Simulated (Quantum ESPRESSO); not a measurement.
# TlCl under changes of volume

One of the cells (28.179 Å³/atom); the others are scaled copies at fixed shape and fractional positions:

```
CELL_PARAMETERS angstrom
3.83400 0.00000 0.00000
0.00000 3.83400 0.00000
0.00000 0.00000 3.83400
ATOMIC_POSITIONS crystal
Tl 0.00000 0.00000 0.00000
Cl 0.50000 0.50000 0.50000
```

- Program: Quantum ESPRESSO 7.5
- Functional: LDA
- Potentials or basis: PseudoDojo 0.4.1 SR LDA standard
- Cutoff: 844 eV
- Density cutoff: 3374 eV
- k mesh: 7 × 7 × 7
- Occupations: fermi-dirac, width 0.05 eV
- Spin: no spin polarisation

```tsv
volume (Å³/atom)	energy over the lowest point (meV/atom)	pressure (GPa)	gap on the mesh (eV)
26.488	0.00	-1.7	2.29
27.052	6.98	-2.3	2.31
27.615	15.85	-2.8	2.33
28.179	26.34	-3.2	2.36
28.743	?	?	?
29.306	51.39	-3.9	2.40
29.870	65.58	-4.2	2.42
```

Problem. What does the run at 28.743 Å³/atom give?

Solution. Energy over the lowest point 38.25 meV/atom; pressure -3.6 GPa; gap on the mesh 2.38 eV.

Worked out: A Birch-Murnaghan fit of order 3 (a polynomial in V^(-2/3)) to the other rows has no minimum within the range. It gives 38.27 meV/atom at 28.743 Å³/atom, against the run's 38.25, and -dE/dV = -3.6 GPa, against -3.6. A straight line through the other rows of the gap, of slope 1.1 eV per unit of ln V (its deformation potential), gives 2.38 eV, against the run's 2.38.

Energies are extrapolated to zero smearing.

Caveats: spin-orbit coupling is left out, which as a rule narrows the gap of such compounds by several tenths of an eV; an odd mesh through Γ misses points on the zone boundary, where band edges often lie.

Timing: 7 timed runs behind this (LDA single point; inputs of 2 atoms) needed 8.4 to 11 s of wall time each (median 11 s), on one thread of Intel Xeon Platinum 8488C (Sapphire Rapids). Launch command: `OMP_NUM_THREADS=1 pw.x -in pw.in > pw.out`. The hosts were shared with other jobs.
